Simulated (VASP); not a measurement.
## TlCl: single point with LDA

Crystal: TlCl.

```
CELL_PARAMETERS angstrom
3.83400 0.00000 0.02396
0.00000 3.83400 0.00000
0.02396 0.00000 3.83400
ATOMIC_POSITIONS crystal
Tl 0.00000 0.00000 0.00000
Cl 0.50000 0.50000 0.50000
```

The cell isn't the ideal one: strain +0.0125 x Voigt [0, 0, 0, 0, 1, 0], atoms carried along.

```json
{"Program": "VASP 6.6.1", "Task": "single point", "Functional": "LDA", "Potentials or basis": "VASP PAW LDA potentials, release 64 (Tl_d, Cl)", "Cutoff": "520 eV", "k mesh": "8 × 8 × 8", "Occupations": "gaussian, width 0.05 eV", "Spin": "no spin polarisation", "Dipole correction": "no", "Further INCAR settings": "ALGO = Fast; EDIFF = 1e-06; NBANDS = 17"}
```

```json
{
 "Pressure": "-3.2 GPa",
 "Band gap on the k mesh": "1.84 eV, direct"
}
```

Stress tensor (GPa, compression positive):
```
-3.16  0.00 -0.07
 0.00 -3.15  0.00
-0.07  0.00 -3.16
```

Levels at points of the mesh, in eV from the valence-band top:
| k point | band 7 | band 8 | band 9 | band 10 | band 11 | band 12 | band 13 | band 14 |
| --- | --- | --- | --- | --- | --- | --- | --- | --- |
| (0.00, 0.00, 0.00) | -4.68 | -1.56 | -1.54 | -1.51 | 7.60 | 7.61 | 7.61 | 7.64 |
| (0.50, 0.00, 0.00) | -5.57 | -1.09 | -1.09 | 0.00 | 1.84 | 6.37 | 6.38 | 8.57 |
| (0.00, 0.50, 0.00) | -5.57 | -1.10 | -1.08 | 0.00 | 1.84 | 6.34 | 6.42 | 8.57 |
| (0.50, 0.50, 0.00) | -3.48 | -3.06 | -3.06 | -1.04 | 4.72 | 4.72 | 8.19 | 8.29 |
| (0.50, 0.00, 0.50) | -3.48 | -3.07 | -3.06 | -1.04 | 4.67 | 4.77 | 8.19 | 8.29 |
| (0.50, 0.50, 0.50) | -2.27 | -2.05 | -2.03 | -2.02 | 2.27 | 2.31 | 2.35 | 12.50 |

Run time: 60 s on 1 thread of Intel(R) Xeon(R) Platinum 8488C (Sapphire Rapids) (shared host), peak memory 0.21 GiB.

Caveat: spin-orbit coupling is left out, which as a rule narrows the gap of such compounds by several tenths of an eV. A k mesh can miss the band edges.
